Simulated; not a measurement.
# HfRu: pressure against volume per atom

Periodic Kohn-Sham DFT of a crystal at fixed atoms; pressure and stress are positive in compression; the energy is the free energy less that of spherical unpolarised free atoms; site moments are those in the method's own spheres, positive along +z. The results are calculated, by an electronic-structure code.

Cell of the first row (space group Pm-3m, No. 221):
```
CELL_PARAMETERS angstrom
3.15990 0.00000 0.00000
0.00000 3.15990 0.00000
0.00000 0.00000 3.15990
ATOMIC_POSITIONS crystal
Hf 0.00000 0.00000 0.00000
Ru 0.50000 0.50000 0.50000
```

Settings of every row: method frozen-core PAW; functional LDA; relativity scalar; k mesh 10x10x10; filling fermi-dirac; smearing width 0.05 eV; wave cutoff 420 eV; paw set soft_2.

Atom start moment: 0 on all atoms.

Limits: PAW files made with PBE; no spin-orbit coupling on heavy atoms; the cell comes from a prototype or a list of computed structures and needn't be the stable phase.

```
row  volume per atom (Å³)  pressure (GPa)
  1                15.775           4.852
  2                16.438               ?
  3                16.773          -8.559
  4                17.108         -12.149
  5                17.779         -18.244
```

Question: what pressure should row 2 give?

Worked fit of pressure. Take u = (V_r/V)^(2/3) − 1 with V_r = 16.941 Å³ an atom, which is twice the finite (Eulerian) strain; such expansions in the strain, on which the Birch-Murnaghan equation of state is built, carry the rest volume and the bulk modulus. The shown rows have u = 0.04869, 0.00667, -0.00652, -0.03168. Least squares give pressure = −10.411 + 273.309 × u + 824.52 × u² GPa; a straight line predicts inner rows, each left out in turn, worse (root mean square 0.84 against 0.017 GPa). The rows lie off it by 0.001, -0.008, 0.009, -0.002 (root mean square 0.0061 GPa). The pressure vanishes at u = 0.0345, or V = 16.1 Å³ an atom, and there the bulk modulus at fixed shape and fractions is B = −V dP/dV = (2/3)(1 + u) dP/du = 228 GPa. The withheld row has u = 0.0203, so the fit gives −10.411 + 273.309 × (0.0203) + 824.52 × (0.0203)² = -4.523 GPa.

The calculation gave -4.544 GPa. The fit lies 0.021 GPa (0.091 % of the column's range) above it; its largest miss of a shown row is 0.009 GPa.

Time and hardware: 5 timed runs behind this (inputs of 2 atoms) needed 7.7 to 25 s of wall time each (median 8.4 s), on one thread (processor not recorded). The program was a development build.
